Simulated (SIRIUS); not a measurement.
Wanted: the native input for a SIRIUS 7.12.0 run.

```
Task                                        : single point
Functional                                  : PBE
Potentials or basis                         : all-electron FP-LAPW
Cutoff                                      : 340 eV
Basis                                       : apw+lo standard
k mesh                                      : 7 × 7 × 7
Occupations                                 : fermi-dirac, width 0.05 eV
Spin                                        : collinear spin, ferromagnetic start
Starting moments                            : [0.0, 1.0, 1.0, 1.0, 0.0] μB
Muffin tin radii                            : Cd 2.23, N 1.4, Ni 2.1 bohr
Basis cutoff (gk_cutoff)                    : 5 1/bohr
Cutoff of density and potential (pw_cutoff) : 26 1/bohr
lmax of the basis                           : 13
lmax of density and potential               : 8
Valence relativity                          : iora
Core states                                 : Cd 1s2s2p3s3p3d, N 1s, Ni 1s2s2p
Local orbitals (radial functions)           : Cd 13, N 10, Ni 13
Reference energy of the basis               : 0.34 Ha
Smallest sphere radius times basis cutoff   : 7
Start of the SCF                            : LDA density
```

Crystal: CdNi3N.

```
Cd Ni N
1.0
     3.84830    0.00000    0.00000
     0.00000    3.84830    0.00000
     0.00000    0.00000    3.84830
Cd Ni N
1 3 1
Direct
  0.00000 0.00000 0.00000
  0.50000 0.50000 0.00000
  0.50000 0.00000 0.50000
  0.00000 0.50000 0.50000
  0.50000 0.50000 0.50000
```

These files were run (other wordings do the same):

sirius.json

```json
{
  "control": {
    "processing_unit": "cpu",
    "std_evp_solver_name": "lapack",
    "gen_evp_solver_name": "lapack",
    "verbosity": 2,
    "print_forces": true,
    "ortho_rf": true,
    "use_second_variation": true,
    "rmt_max": 3.0,
    "num_bands_to_print": 24,
    "save_wf": true
  },
  "parameters": {
    "electronic_structure_method": "full_potential_lapwlo",
    "xc_functionals": ["XC_GGA_X_PBE", "XC_GGA_C_PBE"],
    "core_relativity": "dirac",
    "valence_relativity": "iora",
    "num_fv_states": 62,
    "smearing": "fermi_dirac",
    "smearing_width": 0.0018374661,
    "pw_cutoff": 26,
    "gk_cutoff": 5.0,
    "lmax_apw": 13,
    "lmax_rho": 8,
    "lmax_pot": 8,
    "num_mag_dims": 1,
    "auto_rmt": 0,
    "ngridk": [7, 7, 7],
    "shiftk": [0, 0, 0],
    "num_dft_iter": 80,
    "energy_tol": 1e-07,
    "density_tol": 1e-05,
    "use_symmetry": true
  },
  "settings": {"tol_ne": 1e-10},
  "iterative_solver": {"type": "exact"},
  "mixer": {"type": "anderson", "beta": 0.4, "max_history": 8},
  "unit_cell": {
    "lattice_vectors": [[7.2722330454, 0.0, 0.0], [0.0, 7.2722330454, 0.0], [0.0, 0.0, 7.2722330454]],
    "atom_types": ["Cd", "N", "Ni"],
    "atom_files": {"Cd": "Cd.json", "N": "N.json", "Ni": "Ni.json"},
    "atoms": {
      "Cd": [[0.0, 0.0, 0.0, 0.0, 0.0, 0.0]],
      "N": [[0.5, 0.5, 0.5, 0.0, 0.0, 0.0]],
      "Ni": [[0.5, 0.5, 0.0, 0.0, 0.0, 1.0], [0.5, 0.0, 0.5, 0.0, 0.0, 1.0], [0.0, 0.5, 0.5, 0.0, 0.0, 1.0]]
    }
  }
}
```

Cd.json

```json
{
  "name": "cadmium",
  "symbol": "Cd",
  "number": 48,
  "mass": 112.411,
  "rmin": 1e-06,
  "rmt": 2.23,
  "nrmt": 800,
  "rinf": 14.45,
  "core": "1s2s2p3s3p3d",
  "valence": [
    {"basis": [{"enu": 0.14, "dme": 0, "n": 0, "auto": 0}, {"enu": 0.14, "dme": 1, "n": 0, "auto": 0}]},
    {"l": 0, "n": 1, "basis": [{"enu": 0.24, "dme": 0, "n": 0, "auto": 0}]},
    {"l": 1, "n": 2, "basis": [{"enu": 0.24, "dme": 0, "n": 0, "auto": 0}]},
    {"l": 2, "n": 3, "basis": [{"enu": 0.1798, "dme": 0, "n": 0, "auto": 0}]},
    {"l": 3, "n": 4, "basis": [{"enu": 0.24, "dme": 0, "n": 0, "auto": 0}]}
  ],
  "lo": [
    {"l": 0, "basis": [{"enu": 0.24, "dme": 0, "n": 0, "auto": 0}, {"enu": 0.24, "dme": 1, "n": 0, "auto": 0}]},
    {
      "l": 0,
      "basis": [{"enu": -3.4189, "dme": 0, "n": 4, "auto": 1}, {"enu": -3.4189, "dme": 1, "n": 4, "auto": 1}]
    },
    {
      "l": 0,
      "basis": [{"enu": -3.4189, "dme": 1, "n": 4, "auto": 1}, {"enu": 0.24, "dme": 0, "n": 0, "auto": 0}]
    },
    {"l": 0, "basis": [{"enu": 0.24, "dme": 0, "n": 0, "auto": 0}, {"enu": 3.4574, "dme": 0, "n": 0, "auto": 0}]},
    {"l": 1, "basis": [{"enu": 0.24, "dme": 0, "n": 0, "auto": 0}, {"enu": 0.24, "dme": 1, "n": 0, "auto": 0}]},
    {
      "l": 1,
      "basis": [{"enu": -1.9996, "dme": 0, "n": 4, "auto": 1}, {"enu": -1.9996, "dme": 1, "n": 4, "auto": 1}]
    },
    {
      "l": 1,
      "basis": [{"enu": -1.9996, "dme": 1, "n": 4, "auto": 1}, {"enu": 0.24, "dme": 0, "n": 0, "auto": 0}]
    },
    {"l": 1, "basis": [{"enu": 0.24, "dme": 0, "n": 0, "auto": 0}, {"enu": 3.9401, "dme": 0, "n": 0, "auto": 0}]},
    {
      "l": 2,
      "basis": [{"enu": 0.1798, "dme": 0, "n": 0, "auto": 0}, {"enu": 0.1798, "dme": 1, "n": 0, "auto": 0}]
    },
    {
      "l": 2,
      "basis": [{"enu": 0.1798, "dme": 1, "n": 0, "auto": 0}, {"enu": 0.1798, "dme": 2, "n": 0, "auto": 0}]
    },
    {
      "l": 2,
      "basis": [{"enu": 0.1798, "dme": 0, "n": 0, "auto": 0}, {"enu": 3.3168, "dme": 0, "n": 0, "auto": 0}]
    },
    {"l": 3, "basis": [{"enu": 0.24, "dme": 0, "n": 0, "auto": 0}, {"enu": 0.24, "dme": 1, "n": 0, "auto": 0}]},
    {"l": 3, "basis": [{"enu": 0.24, "dme": 0, "n": 0, "auto": 0}, {"enu": 3.739, "dme": 0, "n": 0, "auto": 0}]}
  ],
  "free_atom": [... radial grid and density of the free atom, the start of the SCF ...]
}
```

N.json

```json
{
  "name": "nitrogen",
  "symbol": "N",
  "number": 7,
  "mass": 14.0067,
  "rmin": 1e-06,
  "rmt": 1.4,
  "nrmt": 800,
  "rinf": 13.03,
  "core": "1s",
  "valence": [
    {"basis": [{"enu": 0.14, "dme": 0, "n": 0, "auto": 0}, {"enu": 0.14, "dme": 1, "n": 0, "auto": 0}]},
    {"l": 0, "n": 1, "basis": [{"enu": 0.0848, "dme": 0, "n": 0, "auto": 0}]},
    {"l": 1, "n": 2, "basis": [{"enu": 0.24, "dme": 0, "n": 0, "auto": 0}]},
    {"l": 2, "n": 3, "basis": [{"enu": 0.24, "dme": 0, "n": 0, "auto": 0}]},
    {"l": 3, "n": 4, "basis": [{"enu": 0.24, "dme": 0, "n": 0, "auto": 0}]}
  ],
  "lo": [
    {
      "l": 0,
      "basis": [{"enu": 0.0848, "dme": 0, "n": 0, "auto": 0}, {"enu": 0.0848, "dme": 1, "n": 0, "auto": 0}]
    },
    {
      "l": 0,
      "basis": [{"enu": 0.0848, "dme": 1, "n": 0, "auto": 0}, {"enu": 0.0848, "dme": 2, "n": 0, "auto": 0}]
    },
    {
      "l": 0,
      "basis": [{"enu": 0.0848, "dme": 0, "n": 0, "auto": 0}, {"enu": 6.2072, "dme": 0, "n": 0, "auto": 0}]
    },
    {"l": 1, "basis": [{"enu": 0.24, "dme": 0, "n": 0, "auto": 0}, {"enu": 0.24, "dme": 1, "n": 0, "auto": 0}]},
    {"l": 1, "basis": [{"enu": 0.24, "dme": 1, "n": 0, "auto": 0}, {"enu": 0.24, "dme": 2, "n": 0, "auto": 0}]},
    {"l": 1, "basis": [{"enu": 0.24, "dme": 0, "n": 0, "auto": 0}, {"enu": 7.2808, "dme": 0, "n": 0, "auto": 0}]},
    {"l": 2, "basis": [{"enu": 0.24, "dme": 0, "n": 0, "auto": 0}, {"enu": 0.24, "dme": 1, "n": 0, "auto": 0}]},
    {"l": 2, "basis": [{"enu": 0.24, "dme": 1, "n": 0, "auto": 0}, {"enu": 0.24, "dme": 2, "n": 0, "auto": 0}]},
    {"l": 2, "basis": [{"enu": 0.24, "dme": 0, "n": 0, "auto": 0}, {"enu": 8.1992, "dme": 0, "n": 0, "auto": 0}]},
    {"l": 3, "basis": [{"enu": 0.24, "dme": 0, "n": 0, "auto": 0}, {"enu": 0.24, "dme": 1, "n": 0, "auto": 0}]}
  ],
  "free_atom": [... radial grid and density of the free atom, the start of the SCF ...]
}
```

Ni.json

```json
{
  "name": "nickel",
  "symbol": "Ni",
  "number": 28,
  "mass": 58.6934,
  "rmin": 1e-06,
  "rmt": 2.1,
  "nrmt": 800,
  "rinf": 14.89,
  "core": "1s2s2p",
  "valence": [
    {"basis": [{"enu": 0.14, "dme": 0, "n": 0, "auto": 0}, {"enu": 0.14, "dme": 1, "n": 0, "auto": 0}]},
    {"l": 0, "n": 1, "basis": [{"enu": 0.24, "dme": 0, "n": 0, "auto": 0}]},
    {"l": 1, "n": 2, "basis": [{"enu": 0.24, "dme": 0, "n": 0, "auto": 0}]},
    {"l": 2, "n": 3, "basis": [{"enu": 0.2291, "dme": 0, "n": 0, "auto": 0}]},
    {"l": 3, "n": 4, "basis": [{"enu": 0.24, "dme": 0, "n": 0, "auto": 0}]}
  ],
  "lo": [
    {"l": 0, "basis": [{"enu": 0.24, "dme": 0, "n": 0, "auto": 0}, {"enu": 0.24, "dme": 1, "n": 0, "auto": 0}]},
    {
      "l": 0,
      "basis": [{"enu": -3.5966, "dme": 0, "n": 3, "auto": 1}, {"enu": -3.5966, "dme": 1, "n": 3, "auto": 1}]
    },
    {
      "l": 0,
      "basis": [{"enu": -3.5966, "dme": 1, "n": 3, "auto": 1}, {"enu": 0.24, "dme": 0, "n": 0, "auto": 0}]
    },
    {"l": 0, "basis": [{"enu": 0.24, "dme": 0, "n": 0, "auto": 0}, {"enu": 3.8681, "dme": 0, "n": 0, "auto": 0}]},
    {"l": 1, "basis": [{"enu": 0.24, "dme": 0, "n": 0, "auto": 0}, {"enu": 0.24, "dme": 1, "n": 0, "auto": 0}]},
    {
      "l": 1,
      "basis": [{"enu": -2.1609, "dme": 0, "n": 3, "auto": 1}, {"enu": -2.1609, "dme": 1, "n": 3, "auto": 1}]
    },
    {
      "l": 1,
      "basis": [{"enu": -2.1609, "dme": 1, "n": 3, "auto": 1}, {"enu": 0.24, "dme": 0, "n": 0, "auto": 0}]
    },
    {"l": 1, "basis": [{"enu": 0.24, "dme": 0, "n": 0, "auto": 0}, {"enu": 4.4123, "dme": 0, "n": 0, "auto": 0}]},
    {
      "l": 2,
      "basis": [{"enu": 0.2291, "dme": 0, "n": 0, "auto": 0}, {"enu": 0.2291, "dme": 1, "n": 0, "auto": 0}]
    },
    {
      "l": 2,
      "basis": [{"enu": 0.2291, "dme": 1, "n": 0, "auto": 0}, {"enu": 0.2291, "dme": 2, "n": 0, "auto": 0}]
    },
    {
      "l": 2,
      "basis": [{"enu": 0.2291, "dme": 0, "n": 0, "auto": 0}, {"enu": 3.7665, "dme": 0, "n": 0, "auto": 0}]
    },
    {"l": 3, "basis": [{"enu": 0.24, "dme": 0, "n": 0, "auto": 0}, {"enu": 0.24, "dme": 1, "n": 0, "auto": 0}]},
    {"l": 3, "basis": [{"enu": 0.24, "dme": 0, "n": 0, "auto": 0}, {"enu": 4.1856, "dme": 0, "n": 0, "auto": 0}]}
  ],
  "free_atom": [... radial grid and density of the free atom, the start of the SCF ...]
}
```

sirius_start.json

```json
{
  "control": {
    "processing_unit": "cpu",
    "std_evp_solver_name": "lapack",
    "gen_evp_solver_name": "lapack",
    "verbosity": 1,
    "print_forces": false,
    "ortho_rf": true,
    "use_second_variation": true,
    "rmt_max": 3.0,
    "num_bands_to_print": 24,
    "save_wf": false
  },
  "parameters": {
    "electronic_structure_method": "full_potential_lapwlo",
    "xc_functionals": ["XC_LDA_X", "XC_LDA_C_PW"],
    "core_relativity": "dirac",
    "valence_relativity": "iora",
    "num_fv_states": 62,
    "smearing": "fermi_dirac",
    "smearing_width": 0.0055123983,
    "pw_cutoff": 26,
    "gk_cutoff": 4.0,
    "lmax_apw": 13,
    "lmax_rho": 8,
    "lmax_pot": 8,
    "num_mag_dims": 1,
    "auto_rmt": 0,
    "ngridk": [3, 3, 3],
    "shiftk": [0, 0, 0],
    "num_dft_iter": 30,
    "energy_tol": 0.01,
    "density_tol": 0.05,
    "use_symmetry": true
  },
  "settings": {"tol_ne": 1e-10},
  "iterative_solver": {"type": "exact"},
  "mixer": {"type": "anderson", "beta": 0.4, "max_history": 8},
  "unit_cell": {
    "lattice_vectors": [[7.2722330454, 0.0, 0.0], [0.0, 7.2722330454, 0.0], [0.0, 0.0, 7.2722330454]],
    "atom_types": ["Cd", "N", "Ni"],
    "atom_files": {"Cd": "Cd.json", "N": "N.json", "Ni": "Ni.json"},
    "atoms": {
      "Cd": [[0.0, 0.0, 0.0, 0.0, 0.0, 0.0]],
      "N": [[0.5, 0.5, 0.5, 0.0, 0.0, 0.0]],
      "Ni": [[0.5, 0.5, 0.0, 0.0, 0.0, 1.0], [0.5, 0.0, 0.5, 0.0, 0.0, 1.0], [0.0, 0.5, 0.5, 0.0, 0.0, 1.0]]
    }
  }
}
```

Potentials or basis: all-electron FP-LAPW, apw+lo standard.

The run is started by

```bash
$ OMP_NUM_THREADS=1 sirius.scf --input=sirius_start.json --output=start.json
$ OMP_NUM_THREADS=1 sirius.scf --input=sirius.json --output=output.json --task=1
```

It gave:

* Band gap on the k mesh: none (metal or under the smearing width)
* Net moment: 0.00 μB per cell
* All electrons inside the program's atomic spheres: Cd 45.88; Ni 26.66; N 5.26 (radii Cd 2.23, N 1.4, Ni 2.1 bohr)

It took 16 min on 1 thread of Arm Neoverse V1 (shared host), peak memory 1.8 GiB.
